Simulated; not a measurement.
Runs of the program on NiO2. Symmetry: C2/m, No. 12, monoclinic system. Conventional cell: a = 4.875 Å, b = 2.814 Å, c = 4.802 Å, α = 90.00°, β = 109.55°, γ = 90.00°. Ni (site symmetry 2/m) is surrounded by 6 O at 1.92 to 1.95 Å. O (site symmetry m) has 3 Ni at 1.92 to 1.95 Å as nearest neighbours.

| cell | gap on the mesh (eV) | pressure (GPa) | moment (μB) |
| --- | --- | --- | --- |
| relaxed to 10 GPa | (a) | 10.0 | 0.00 |
| relaxed to 5 GPa | 0.80 | 5.0 | 0.00 |
| relaxed to 20 GPa | 0.71 | 20.0 | 0.00 |
| relaxed to 30 GPa | (b) | 30.0 | 0.00 |
| relaxed | 1.05 | 0.0 | 0.00 |

Alike in all rows: task relaxation of cell and atoms; level PBEsol; potentials or basis all-electron LAPW, scalar-relativistic; spin collinear, ferromagnetic start; k mesh 11 × 11 × 6; smearing fermi-dirac 0.05 eV; basis error allowed 0.002 eV/atom.

Fill in the values left out.

(a) 0.75; (b) 0.70.

Caveats: an odd mesh through Γ misses points on the zone boundary, where band edges often lie; the starting moments weren't kept.

Run times: 5 timed runs behind this (PBEsol cell relaxation; inputs of 3 atoms) took 2.9 to 5.6 min of wall time each (median 3.7 min), on 4 threads of Intel Xeon Platinum 8259CL (Skylake/Cascade Lake). The hosts were shared, and the program was a development build.
